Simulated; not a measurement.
## How InGa3N4 stores the work of compression

The calculation used DFT PBEsol, scalar-relativistic, plane waves, PAW. Settings: 420 eV cutoff, 12×12×4 k-mesh, Gaussian smearing of 0.02 eV, no spin polarisation.

Starting point, cell and atoms relaxed:

```xyz
8
Lattice="3.2640 0.0000 0.0000 -1.6320 2.8267 0.0000 0.0000 0.0000 10.7134" Properties=species:S:1:pos:R:3 pbc="T T T"
In    0.0000    0.0000   10.6905
Ga    1.6320    0.9422    2.7787
Ga    1.6320    0.9422    7.9067
Ga    0.0000    0.0000    5.3412
N     1.6320    0.9422    0.8553
N     1.6320    0.9422    5.9577
N     0.0000    0.0000    3.3930
N     0.0000    0.0000    8.5211
```

Cell and atoms were relaxed at each target pressure within the start's symmetry (P3m1), at zero temperature; other phases can be more stable under pressure. H = E + PV with P the target; E is the free energy at the smearing used, whose derivative the pressure is, per atom and counted from zero pressure.

| P (GPa) | V (Å³/atom) | E − E0 (meV) | H − H0 (meV) |
| --- | --- | --- | --- |
| 0 | 12.356 | 0.0 | 0.0 |
| 1 | 12.283 | 0.2 | 76.9 |
| 4 | 12.082 | 3.4 | 305.0 |
| 12 | 11.614 | 26.3 | 896.1 |
| 25 | 11.014 | 94.5 | 1813.1 |

Task: Thermodynamics gives dH/dP = V along a relaxed path. Integrate V over P by the trapezoid rule and compare with the computed enthalpies.

Result: With 1 eV/Å³ = 160.22 GPa, each step adds the mean volume times ΔP / 160.22:
| P (GPa) | ∫V dP (meV) | H − H0 (meV) | difference (meV) |
| --- | --- | --- | --- |
| 1 | 76.9 | 76.9 | 0.0 |
| 4 | 305.0 | 305.0 | 0.0 |
| 12 | 896.6 | 896.1 | 0.4 |
| 25 | 1814.6 | 1813.1 | 1.5 |

V(P) curves upward, so the trapezoid rule runs high; integrating a smooth curve through the same points (P as a polynomial of degree 4 in ln V) puts that excess at about 1.8 meV at 25 GPa, against the 1.5 meV found.

Task: At 25 GPa, how much of the enthalpy change is stored energy and how much is the PV term?

Result: E rises by 95 meV/atom and PV is 25 × 11.014 / 160.22 = 1719 meV/atom, so PV makes 95 % of ΔH. So between rival structures at high pressure a small difference in volume can outweigh the difference in energy: 1 % of this volume is worth 17.2 meV/atom at this pressure.

Task: What bulk modulus do the lowest pressures give, and how is the compression shared among the axes?

Result: From the pressures that the runs reached, -1.02 GPa (12.431 Å³) and 1.02 GPa (12.283 Å³), B = −ΔP/Δln V = 2.04 / 0.0121 = 169 GPa, a mean over that range. The linear compressibilities −Δln(length)/ΔP are 2.08 along a, 2.08 along b, 1.75 along c (in TPa⁻¹). With fixed angles they add up to 1/B: 5.92 against 5.92. Softest: a and b, at 35 % of the volume change per axis.

Task: The gap is 0.662 eV at -1.02 GPa and 0.703 eV at 1.02 GPa. What pressure coefficient and volume deformation potential follow?

Result: dE_g/dP = 20.4 meV/GPa, and a_V = dE_g/d ln V = −B dE_g/dP = -3.45 eV. If the edges move to other points of the zone within the range, this is a mean of two slopes. Gaps are Kohn–Sham gaps over the whole zone.

The work done on the crystal appears in E, which rises by only 94.5 meV/atom at 25 GPa. The much larger PV term mostly reflects pressure acting on the whole remaining volume, not energy stored in strained bonds. Near equilibrium the stored energy grows roughly quadratically with pressure and PV almost linearly, so the stored share is tiny at first and increases with compression. The modest difference between the axial compressibilities fits a three-dimensional network of polar covalent bonds, with no weakly bound direction.

The gap widens under compression, as is usual for tetrahedral nitrides: shorter bonds push up the conduction-band edge, which has antibonding cation-s and N-s character. The gap itself is well below that known for InGaN of similar composition, probably because the semilocal functional places the conduction band too low relative to the valence band. The pressure coefficient may therefore be affected as well. How the compression divides between the In–N and Ga–N bonds remains open.

Time and hardware: 11 of the runs behind this (inputs of 8 atoms) needed 9.8 to 57 s of wall time each (median 19 s), on 2 to 4 threads of Arm Neoverse V1 or Intel Xeon 6975P-C (Granite Rapids). For example: PBEsol cell relaxation, 57 s on 4 threads. Launch command of the longest: `dft run input.yaml --threads 4 --pin off --max-ram 9216MiB --backend cpu --events-out ev --progress --plain --runs-dir out`. The hosts were shared, and the program was a development build.
